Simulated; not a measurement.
Input for the program (plane-wave DFT, PAW):

```yaml
crystal:
  lattice:
    - [0.0, 4.172981615, 4.172981615]
    - [4.172981615, 0.0, 4.172981615]
    - [4.172981615, 4.172981615, 0.0]
  atoms:
    - { symbol: Bi, position: [0.5, 0.5, 0.5] }
    - { symbol: Bi, position: [0.75, 0.75, 0.75] }
    - { symbol: Au, position: [0.125, 0.125, 0.125] }
    - { symbol: Au, position: [0.625, 0.125, 0.125] }
    - { symbol: Au, position: [0.125, 0.125, 0.625] }
    - { symbol: Au, position: [0.125, 0.625, 0.125] }
basis:
  ecutwfc: 420
kpoints:
  mp_grid: { grid: [8, 8, 8] }
hamiltonian:
  xc: pbe
scf:
  occupations: { method: gaussian, width: 0.1 }
output:
  forces: true
  stress: true
  eigenvalues: true
```

Launched with
```bash
dft run input.yaml --threads 1 --pin off --max-ram 2560MiB --backend cpu --events-out ev --progress --plain --runs-dir out
```

The calculation used DFT PBE, scalar-relativistic, plane waves, PAW.

Abridged output:

```
Pseudopotentials: kind: paw
Pseudopotential: Bi, paw, valence charge 15, recommended cutoff 420 eV (normal)
Pseudopotential: Au, paw, valence charge 19, recommended cutoff 420 eV (normal)
Functional definition: PBE
Crystal: 6 atoms, lattice volume = 145.335 Å³
Basis set: ecut = 420 eV, 2741 PW (Γ), exchange–correlation on 80×80×80 points (8 copies of the dense FFT grid, shifted against one another)
Bands: 64, of which v1, the nominal top of the filled ones, is band 53 counted from 1 (52 counted from 0)
Symmetry: 48 space group operations
Space group: Fd-3m (ITA 227), of the structure as read, at distance tolerance 5.3e-5 Å
k-points: 29 of 512
Initial density: superposition of atomic densities (neutral atoms: chi_scale 0, normalization atom), corrected by the library's trained network
Initial wavefunctions: pseudopotential atomic-orbital guess
Functional: x = pbe(κ = 0.804, μ = 0.21951497), c = pbe(β = 0.06672455)
SCF iter   1: F=—  HF=-77390.402437 eV  |F-HF|=—  |Δ(HF+E_count)|=         —  Δρ=2.06e-3  dr2=1.17e-2  ethr=1.77e-3  ⟨swp⟩=6.5  Hψ=6896  notcnv=0  defer=19
SCF iter   2: F=—  HF=-77390.402688 eV  |F-HF|=—  |Δ(HF+E_count)|=   2.51e-4  Δρ=1.38e-3  dr2=6.72e-3  ethr=1.10e-5  ⟨swp⟩=2.0  Hψ=2298  notcnv=0  defer=28
SCF iter   3: F=—  HF=-77390.401132 eV  |F-HF|=—  |Δ(HF+E_count)|=   1.56e-3  Δρ=2.40e-4  dr2=1.42e-4  ethr=6.34e-6  ⟨swp⟩=2.1  Hψ=2456  notcnv=0  defer=28
SCF iter   4: F=—  HF=-77390.401118 eV  |F-HF|=—  |Δ(HF+E_count)|=   1.33e-5  Δρ=9.14e-5  dr2=1.38e-5  ethr=1.34e-7  ⟨swp⟩=2.4  Hψ=2592  notcnv=0  defer=28
SCF iter   5: F=—  HF=-77390.401109 eV  |F-HF|=—  |Δ(HF+E_count)|=   9.30e-6  Δρ=2.15e-5  dr2=8.99e-7  ethr=1.30e-8  ⟨swp⟩=2.0  Hψ=2484  notcnv=0  defer=28
SCF iter   6: F=—  HF=-77390.401109 eV  |F-HF|=—  |Δ(HF+E_count)|=   1.19e-7  Δρ=8.03e-6  dr2=1.58e-7  ethr=9.43e-11  ⟨swp⟩=10.2  Hψ=9290  notcnv=0
SCF iter   7: F=-77390.401109 eV  HF=-77390.401109 eV  |F-HF|=1.06e-8  |Δ(HF+E_count)|=   4.74e-9  Δρ=3.38e-6  dr2=2.12e-8  ethr=9.43e-11  ⟨swp⟩=4.1  Hψ=5836  notcnv=0
SCF 1 converged in 7 iterations: F = -77390.401109 eV  dr2 = 2.12e-8
SCF converged after 7 iterations
Free energy (F): -77390.401109 eV
Harris-Foulkes:  -77390.401109 eV  (|F-HF|=1.06e-8)
Internal energy: -77390.389758 eV  (E = F + TS)
E sigma→0 (E₀):  -77390.395434 eV
Entropy (-TS):   -0.011351 eV (-1.892 meV/atom)
Fermi energy:    14.113559 eV
--- Per-component energies (eV) ---
  E_band       = -1381.850526
  E_kinetic    = 3011.694621
  E_local      = -11985.009885  (includes V_loc(G=0)·N_el)
  E_nonlocal   = 1417.318444
  E_hartree    = 4787.912786
  E_xc         = -1210.438983
  E_vxc        = -1383.217140  (∫ρ·V_xc dr)
  E_paw        = -60152.143227  (= ΣΔE_a)
  E_vpaw       = -2018.457412  (= ΣTr[D̂ρ^β])
  E_aug_tail   = 0.004719  (compensation charges beyond the density's cutoff)
  E_ewald      = -13259.728233
  E_smearing   = -0.011351  (= −TS)
--- Forces (eV/Å), atoms counted from 1 ---
  atom   1  Bi     0.00000000     0.00000000     0.00000000
  atom   2  Bi     0.00000000     0.00000000     0.00000000
  atom   3  Au     0.00000000     0.00000000     0.00000000
  atom   4  Au     0.00000000     0.00000000     0.00000000
  atom   5  Au     0.00000000     0.00000000     0.00000000
  atom   6  Au     0.00000000     0.00000000     0.00000000
--- Stress (GPa, compression-positive) ---
       -7.478155       0.000000       0.000000
        0.000000      -7.478155       0.000000
        0.000000       0.000000      -7.478155
  P = ⅓ Tr σ = -7.4782 GPa (-74.782 kbar)
--- Band table (eV; the first three rows and the last of 29) ---
  k-point 0: bands = ["-90.9470", "-90.9414", "-90.9414", "-90.9414", "-42.5026", "-42.4202", "-42.4202", "-42.4202", "-42.3901", "-42.3901", "-42.3447", "-42.3447", "-42.3447", "-42.3429", "-42.3429", "-42.3429", "-9.0110", "-9.0110", "-9.0110", "-8.9985", "-8.9985", "-8.9592", "-8.9592", "-8.9538", "-8.9538", "-8.9538", "2.0812", "4.5530", "7.2979", "8.7754", "8.7754", "8.7754", "9.0227", "9.0227", "9.0227", "9.4274", "9.4274", "10.8815", "11.1522", "11.1522", "11.1522", "11.2665", "11.2665", "11.2665", "11.2860", "11.2860", "12.4532", "12.4532", "12.4532", "12.6297", "12.6297", "12.6297", "14.0200", "14.0200", "14.0200", "14.6457", "16.5461", "16.5461", "16.9221", "16.9221", "16.9221", "2 ...
  k-point 1: bands = ["-90.9468", "-90.9416", "-90.9414", "-90.9414", "-42.4992", "-42.4197", "-42.4188", "-42.4188", "-42.3893", "-42.3893", "-42.3487", "-42.3461", "-42.3461", "-42.3438", "-42.3438", "-42.3429", "-9.0122", "-9.0122", "-9.0101", "-8.9969", "-8.9969", "-8.9613", "-8.9613", "-8.9548", "-8.9521", "-8.9521", "2.1517", "4.4467", "7.3533", "8.8120", "8.8285", "8.8285", "9.0832", "9.0832", "9.1547", "9.4581", "9.4581", "10.5075", "11.0797", "11.0797", "11.1477", "11.1514", "11.1904", "11.1904", "11.2589", "11.2589", "12.1327", "12.1327", "12.4532", "12.6661", "12.8534", "12.8534", "13.9995", "13.9995", "14.0845", "14.6232", "16.1684", "16.1684", "17.7424", "17.7687", "17.7687", "2 ...
  k-point 2: bands = ["-90.9464", "-90.9420", "-90.9414", "-90.9414", "-42.4905", "-42.4180", "-42.4154", "-42.4154", "-42.3865", "-42.3865", "-42.3594", "-42.3521", "-42.3521", "-42.3441", "-42.3441", "-42.3429", "-9.0142", "-9.0142", "-9.0081", "-8.9939", "-8.9939", "-8.9645", "-8.9645", "-8.9570", "-8.9498", "-8.9498", "2.3475", "4.1846", "7.4564", "8.8379", "8.9652", "8.9652", "9.2442", "9.2442", "9.4720", "9.5755", "9.5755", "10.0304", "10.7642", "10.7642", "10.9299", "11.0781", "11.0781", "11.1369", "11.2436", "11.2436", "11.7374", "11.7374", "12.3316", "12.4531", "12.7588", "12.7588", "13.6958", "14.2086", "14.2086", "15.8877", "16.1478", "16.1478", "18.2935", "18.9930", "18.9930", "1 ...
  k-point 28: bands = ["-90.9442", "-90.9442", "-90.9414", "-90.9414", "-42.4466", "-42.4466", "-42.3978", "-42.3978", "-42.3800", "-42.3800", "-42.3728", "-42.3728", "-42.3538", "-42.3538", "-42.3525", "-42.3525", "-9.0207", "-9.0207", "-8.9876", "-8.9876", "-8.9796", "-8.9796", "-8.9741", "-8.9741", "-8.9432", "-8.9432", "3.2606", "3.2606", "8.1779", "8.1779", "9.4200", "9.4200", "9.4607", "9.4607", "9.6534", "9.6534", "10.0920", "10.0920", "10.1879", "10.1879", "10.5964", "10.5964", "10.7306", "10.7306", "11.1283", "11.1283", "11.1601", "11.1601", "11.6497", "11.6497", "12.9046", "12.9046", "13.7548", "13.7548", "16.5752", "16.5752", "16.8900", "16.8900", "19.0334", "19.0334", "20.2562",  ...
```

The run converged.

The run took 17 s on 1 thread of Arm Neoverse V2, with other jobs on the host, peak memory 0.5 GiB.

Spin–orbit coupling is left out, which can shift energies with elements as heavy as these.